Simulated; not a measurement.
Here is a calculation.

input.yaml

```yaml
crystal:
  lattice:
    - [4.1681106533, 0.0, 0.0]
    - [-2.0840553266, 3.6096897115, 0.0]
    - [0.0, 0.0, 6.83999007]
  atoms:
    - { symbol: In, position: [0.3333333333, 0.6666666667, 0.00019625] }
    - { symbol: In, position: [0.6666666667, 0.3333333333, 0.50019625] }
    - { symbol: P, position: [0.3333333333, 0.6666666667, 0.37480475] }
    - { symbol: P, position: [0.6666666667, 0.3333333333, 0.87480475] }
hamiltonian:
  xc: pbe
  pseudopotentials: { kind: paw }
kpoints:
  mp_grid: { grid: [7, 7, 4] }
scf:
  occupations: { method: gaussian, width: 0.029 }
output:
  forces: true
  stress: true
  eigenvalues: true
  write_density: true
  write_potential: true
  elf: true
  volumetric_format: npy
```

Potentials or basis: built-in PAW.

Run with:

```bash
$ dft run input.yaml --threads 2 --pin off --max-ram 5632MiB --backend cpu --events-out ev --progress --plain --runs-dir out
```

**Question.** What does it give for the pressure?

**Answer.** 1.7 GPa.

**Question.** What does it give for the band gap on the k mesh?

**Answer.** 0.66 eV, direct.

Caveat: odd divisions of the mesh miss points on the zone boundary, where band edges often lie, so the gap on the mesh can be too wide; spin-orbit coupling is left out, which moves the levels of the heavy elements. Expect the measured gap to be larger: semilocal functionals such as PBE lack the derivative discontinuity.

Time and hardware: the PBE single point behind this (4 atoms in its input) took 7.5 s on 2 threads of AMD EPYC (Zen 3), with a peak memory of 0.38 GiB. The host was shared, and the program was a development build.
